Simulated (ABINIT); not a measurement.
Crystal: MoPt.

```
CELL_PARAMETERS angstrom
2.82147 0.00000 0.00000
-1.41074 2.44347 0.00000
0.00000 0.00000 4.52709
ATOMIC_POSITIONS crystal
Pt 0.33333 0.66667 0.50000
Mo 0.66667 0.33333 0.00000
```

The cell comes from a database or a generator and needn't be the stable form of this composition.

| Quantity | Value |
| --- | --- |
| Program | ABINIT 10.8.3 (patched build) |
| Task | relaxation of cell and atoms |
| Functional | PBEsol |
| Potentials or basis | JTH PAW PBE v2.0 |
| Cutoff | 435 eV |
| k mesh | 11 × 11 × 6 |
| Occupations | fermi-dirac, width 0.05 eV |
| Spin | no spin polarisation |

At the start: pressure -10.0 GPa; volume 15.61 Å³/atom.

How do energy, volume and symmetry change on relaxing?

Over 5 steps the energy falls by 18.4 meV/atom and the volume is 15.04 Å³/atom (-3.6 %); space group P-6m2 (No. 187, to 0.05 Å).

The path:
```csv
step,energy change (eV),largest force (eV/Å),pressure (GPa),volume (Å³)
1,0.0000,0.0000,-9.98,31.21
2,-0.0355,0.0000,-1.81,30.27
3,-0.0367,0.0000,0.12,30.07
4,-0.0368,0.0000,0.08,30.07
5,-0.0369,0.0000,0.00,30.07
```

Final structure:
```
Pt Mo
1.0
     2.78253    0.00000    0.00000
    -1.39127    2.40974    0.00000
     0.00000    0.00000    4.48515
Pt Mo
1 1
Direct
  0.33333 0.66667 0.50000
  0.66667 0.33333 0.00000
```

Caveat: the PAW data sets were made with another functional, which shifts forces and pressure a little.

Run time: the PBEsol cell relaxation behind this (2 atoms in its input) took 2.8 min (wall time) on one thread of Arm Neoverse V2. Command: `abinit run.abi > log 2>&1`. The host was shared with other jobs, which can slow a run.
